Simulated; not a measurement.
A plane-wave DFT run (scalar-relativistic PAW potentials unless the input names others): input and command.

```yaml
crystal:
  lattice:
    - [3.9652048, 0.0, 0.0]
    - [0.0, 3.9652048, 0.0]
    - [0.0, 0.0, 3.9652048]
  atoms:
    - { symbol: Nb, position: [0.0, 0.0, 0.0] }
    - { symbol: Ru, position: [0.0, 0.5, 0.5] }
    - { symbol: Ru, position: [0.5, 0.0, 0.5] }
    - { symbol: Ru, position: [0.5, 0.5, 0.0] }
basis:
  ecutwfc: 420
kpoints:
  mp_grid: { grid: [12, 12, 12] }
hamiltonian:
  xc: pbesol
scf:
  max_iter: 50
output:
  forces: true
  eigenvalues: true
  stress: true
```

```bash
dft run input.yaml --threads 1 --pin off --max-ram 1331MiB --backend cpu --events-out ev --progress --plain --runs-dir out
```

Task: What will the program do with this input?

Result: The program refuses it, because of no occupation method (scf.occupations: {"method": "gaussian", "width": 0.1} → not typed). With the sound run's settings it is accepted.

Abridged log:
```
Error: YAML parse error: `scf.occupations.method` is required: fixed only where the cell keeps a band gap throughout the run, explicit beside scf.occupations.values (under evaluate: without them), else a smearing such as fermi_dirac (scf.occupations.width is optional; its entry in the input reference gives the default)
```